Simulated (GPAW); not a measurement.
Crystal: SiC (Moissanite).

```
Si C
1.0
     3.07600    0.00000    0.00000
    -1.53800    2.66389    0.00000
     0.00000    0.00000    5.04800
Si C
2 2
Direct
  0.66667 0.33333 0.50000
  0.33333 0.66667 0.00000
  0.66667 0.33333 0.88500
  0.33333 0.66667 0.38500
```

| Quantity | Value |
| --- | --- |
| Program | GPAW 26.7.0 |
| Task | relaxation of cell and atoms |
| Functional | RPBE |
| Dispersion | D3 |
| Potentials or basis | the program's PAW data sets (release 1.2.1) made for this functional |
| Cutoff | 800 eV |
| Basis | pw |
| k mesh | 7 × 7 × 4 |
| Occupations | fermi-dirac, width 0.05 eV |
| Spin | no spin polarisation |

At the start: pressure 4.1 GPa; volume 10.34 Å³/atom.

Question: How do energy, volume and symmetry change on relaxing?

Answer: Over 7 steps the energy falls by 12.0 meV/atom and the volume is 10.52 Å³/atom (+1.8 %); space group P6_3mc (No. 186, to 0.05 Å).

Step by step:
```tsv
step	energy change (eV)	largest force (eV/Å)	pressure (GPa)	volume (Å³)
1	0.0000	0.7886	4.08	41.36
2	-0.0309	0.4206	3.24	41.48
3	-0.0445	0.0719	2.04	41.69
4	-0.0455	0.0350	1.74	41.75
5	-0.0480	0.0221	0.21	42.04
6	-0.0481	0.0082	-0.02	42.09
7	-0.0481	0.0015	-0.05	42.09
```

Final structure:
```xyz
4
Lattice="3.0937 0.0000 0.0000 -1.5469 2.6792 0.0000 0.0000 0.0000 5.0783" Properties=species:S:1:pos:R:3 pbc="T T T"
Si    1.5469    0.8931    2.5629
Si    0.0000    1.7862    0.0237
C     1.5469    0.8931    4.4706
C     0.0000    1.7862    1.9314
```

Caveat: the real-space grid changes only in steps as the cell moves.

Timing: the RPBE+D3 cell relaxation behind this (4 atoms in its input) took 91 s of wall time on one thread of Arm Neoverse V2. The host was shared, so the time is rough.
